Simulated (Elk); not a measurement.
Write the native input for Elk 11.2.3 (patched build) that does the following.

| Property | Result |
| --- | --- |
| Task | single point |
| Functional | PBE |
| Potentials or basis | APW+lo |
| rgkmax | 8 |
| k mesh | 6 × 6 × 1 |
| Occupations | fermi-dirac, width 0.05 eV |
| Spin | no spin polarisation |
| tasks | [0, 33, 43, 53] |
| Muffin-tin radii | In 2.6 bohr |
| gmaxvr | 14 |
| lmaxapw | 9 |
| lmaxo | 8 |
| nrmtscf | 1.5 |
| nempty | 8 |
| epspot | 1e-06 |
| epsengy | 1e-05 |
| maxscl | 120 |
| tforce | yes |
| tshift | no |

The system is In, a slab with vacuum.

```
In
1.0
     3.33548    0.00000    0.00000
    -1.66774    2.88861    0.00000
     0.00000    0.00000   26.01829
In
5
Direct
  0.66667 0.33333 0.28826
  0.33333 0.66667 0.39413
  0.66667 0.33333 0.50000
  0.33333 0.66667 0.60587
  0.66667 0.33333 0.71174
```

The cell isn't the ideal one: the (0 0 1) slab of In, cut from the database cell, not relaxed.

One way to write it, as run:

elk.in

```
tasks
  0
  33
  43
  53

xctype
  20

rgkmax
  8.0

gmaxvr
  14.0

lmaxapw
  9

lmaxo
  8

nrmtscf
  1.5

nempty
  8

epspot
  1e-06

epsengy
  1e-05

maxscl
  120

stype
  3

swidth
  0.001837466

tforce
  .true.

plot3d
  0 0 0
  1 0 0
  0 1 0
  0 0 1
  12 12 93

tshift
  .false.

sppath
  './'

avec
  6.30315273092 0.00000000000 0.00000000000
  -3.15157636538 5.45869038886 0.00000000000
  0.00000000000 0.00000000000 49.16743446983

atoms
  1
  'In.in'
  5
  0.6666666700 0.3333333400 0.2882588056   0.000 0.000 0.000
  0.3333333300 0.6666666600 0.3941294028   0.000 0.000 0.000
  0.6666666700 0.3333333400 0.5000000000   0.000 0.000 0.000
  0.3333333300 0.6666666600 0.6058705972   0.000 0.000 0.000
  0.6666666700 0.3333333400 0.7117411944   0.000 0.000 0.000

ngridk
  6 6 1
```

In.in

```
 'In'                                       : spsymb
 'indium'                                   : spname
  -49.0000                                  : spzn
   209300.4102                              : spmass
  0.285714E-06    2.6000    54.7600    600    : rminsp, rmt, rmaxsp, nrmt
  16                                        : nstsp
   1   0   1   2.00000  T                   : nsp, lsp, ksp, occsp, spcore
   2   0   1   2.00000  T
   2   1   1   2.00000  T
   2   1   2   4.00000  T
   3   0   1   2.00000  T
   3   1   1   2.00000  T
   3   1   2   4.00000  T
   3   2   2   4.00000  T
   3   2   3   6.00000  T
   4   0   1   2.00000  T
   4   1   1   2.00000  F
   4   1   2   4.00000  F
   4   2   2   4.00000  F
   4   2   3   6.00000  F
   5   0   1   2.00000  F
   5   1   1   1.00000  F
   1                                        : apword
    0.1500   0  F                           : apwe0, apwdm, apwve
   0                                        : nlx
   5                                        : nlorb
   0   2                                    : lorbl, lorbord
    0.1500   0  F                           : lorbe0, lorbdm, lorbve
    0.1500   1  F
   1   2                                    : lorbl, lorbord
    0.1500   0  F                           : lorbe0, lorbdm, lorbve
    0.1500   1  F
   2   2                                    : lorbl, lorbord
    0.1500   0  F                           : lorbe0, lorbdm, lorbve
    0.1500   1  F
   1   2                                    : lorbl, lorbord
    0.1500   0  F                           : lorbe0, lorbdm, lorbve
   -2.7840   0  T
   2   2                                    : lorbl, lorbord
    0.1500   0  F                           : lorbe0, lorbdm, lorbve
   -0.6687   0  T
```

Potentials or basis: APW+lo.

Launch:

```console
$ OMP_NUM_THREADS=8 elk
```

Results of the run:

```
Largest force                        : 0.074 eV/Å
Band gap on the k mesh               : none (metal or under the smearing width)
Work function                        : 4.11 eV
Density of states at the Fermi level : 2.58 states/eV per cell
```

Caveat: the k mesh is coarse (spacing up to 0.36 Å⁻¹), so the values aren't converged; levels beside a vacuum are less certain in this program; with lmaxo under 10 this program's forces and energies of distorted or low-symmetry cells aren't converged; forces at this basis size can be off by some per cent; some core charge leaks from the spheres.

Wall time 69 s on 8 threads of Arm Neoverse V2, with other jobs on the host, peak memory 0.77 GiB.
